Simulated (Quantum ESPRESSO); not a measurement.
Crystal: GeP.

```
Ge P
1.0
    -1.76679    1.76679    2.85890
     1.76679   -1.76679    2.85890
     1.76679    1.76679   -2.85890
Ge P
1 1
Direct
  0.00527 0.00527 0.00000
  0.42173 0.42173 0.00000
```

The cell comes from a database or a generator and needn't be the stable form of this composition.

| Quantity | Value |
| --- | --- |
| Program | Quantum ESPRESSO 7.5 |
| Task | single point |
| Functional | PBE |
| Potentials or basis | SSSP 1.3 efficiency PBE |
| Cutoff | 748 eV |
| Density cutoff | 5987 eV |
| k mesh | 11 × 11 × 11 |
| Occupations | fermi-dirac, width 0.05 eV |
| Spin | no spin polarisation |

On this cell: pressure 2.5 GPa; largest force 0.173 eV/Å; band gap on the k mesh none (metal or under the smearing width).

The same run follows on a disturbed copy (atoms moved at random, drawn with an rms of 0.05 Å):

```xyz
2
Lattice="-1.7668 1.7668 2.8589 1.7668 -1.7668 2.8589 1.7668 1.7668 -2.8589" Properties=species:S:1:pos:R:3 pbc="T T T"
Ge    0.0088    0.0148   -0.0033
P     0.0600    0.0116    2.4273
```

What changes?

The energy (extrapolated to zero smearing) moves by +3.4 meV/atom; pressure 2.0 GPa; largest force 0.300 eV/Å; band gap on the k mesh none (metal or under the smearing width).

Forces on the atoms (eV/Å):
```
Ge   0.197 -0.012  0.226
P   -0.197  0.012 -0.226
```

Stress tensor (GPa, compression positive):
```
 3.34 -0.04 -0.44
-0.04  3.31  0.03
-0.44  0.03 -0.55
```

Of two timed runs behind this (PBE single point; inputs of 2 atoms), the shorter took 50 s of wall time and the longer 4 min, on one thread of Arm Neoverse V2. Launch command: `OMP_NUM_THREADS=1 pw.x -in pw.in > pw.out`. The hosts were shared with other jobs.
